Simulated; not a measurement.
Density of states of Ca3SiO (Imma, a = 6.666 Å, b = 9.428 Å, c = 6.694 Å, α = 90.00°, β = 90.00°, γ = 90.00°), in states per eV and primitive cell, averaged over bins of 0.3 eV. All numbers below come from DFT PBE, scalar-relativistic, plane waves, PAW.

Settings: cutoff 420 eV, Γ-centred mesh 8×8×8 on the computed 10-atom cell, Gaussian smearing of 0.01 eV; no spin polarisation.

The cell is relaxed at this level. The states (both spins) are summed by tetrahedra on a 12×12×12 mesh at the self-consistent density. Energies are bin centres; the table starts no lower than −8 eV and ends at 6 eV, or lower where the solved bands end.

The gap is 0.13 eV at this level, with the zero inside it.

```
E − E_F (eV) total Si 3p O 2p Ca 4s Si 3s
       -7.20   1.22   0.00  0.01   0.42   0.73
       -6.90   4.59   0.01  0.08   1.24   3.11
       -6.60   7.53   0.02  0.10   0.90   6.27
       -6.30   0.00   0.00  0.00   0.00   0.00
       -6.00   0.00   0.00  0.00   0.00   0.00
       -5.70   0.00   0.00  0.00   0.00   0.00
       -5.40   2.32   0.02  1.91   0.24   0.01
       -5.10  10.96   0.15  9.07   0.81   0.25
       -4.80   8.87   0.10  7.58   0.43   0.19
       -4.50   9.45   0.08  8.42   0.26   0.06
       -4.20   8.40   0.06  7.73   0.06   0.01
       -3.90   0.00   0.00  0.00   0.00   0.00
       -3.60   0.00   0.00  0.00   0.00   0.00
       -3.30   0.00   0.00  0.00   0.00   0.00
       -3.00   0.20   0.11  0.00   0.06   0.00
       -2.70   1.43   0.81  0.06   0.39   0.01
       -2.40   3.03   1.81  0.15   0.69   0.05
       -2.10   6.12   3.93  0.31   1.12   0.13
       -1.80   6.30   4.39  0.28   0.91   0.09
       -1.50   5.62   4.16  0.16   0.58   0.07
       -1.20   7.22   5.60  0.08   0.38   0.06
       -0.90   8.00   6.19  0.05   0.24   0.03
       -0.60   1.77   1.31  0.02   0.10   0.01
       -0.30   0.32   0.24  0.01   0.02   0.00
        0.00   0.01   0.00  0.00   0.00   0.00
        0.30   0.34   0.03  0.00   0.15   0.00
        0.60   1.03   0.07  0.00   0.37   0.01
        0.90   2.22   0.09  0.01   0.52   0.02
        1.20   6.60   0.17  0.07   1.18   0.04
        1.50  12.61   0.38  0.19   2.40   0.08
        1.80  11.34   0.42  0.16   1.82   0.10
        2.10  11.73   0.41  0.14   1.24   0.17
        2.40   9.34   0.18  0.10   0.96   0.19
        2.70  10.97   0.21  0.09   0.96   0.21
        3.00   7.00   0.21  0.06   0.72   0.25
        3.30   8.89   0.19  0.11   0.67   0.19
        3.60  12.99   0.32  0.12   1.07   0.17
        3.90  12.67   0.29  0.07   1.08   0.14
        4.20  13.43   0.32  0.06   0.93   0.11
        4.50  11.01   0.30  0.05   0.87   0.09
```

The columns after the total are the main Löwdin projections on the occupied valence shells of the potentials; 3 others are left out. The rest of the total lies in those, in shells that are empty in the free atom, which aren't projected, and between the atoms.

Whether Ca3SiO exists in this form wasn't checked.

Cost: 1 run of about 7 core-minutes, on Arm Neoverse V1 (shared hosts).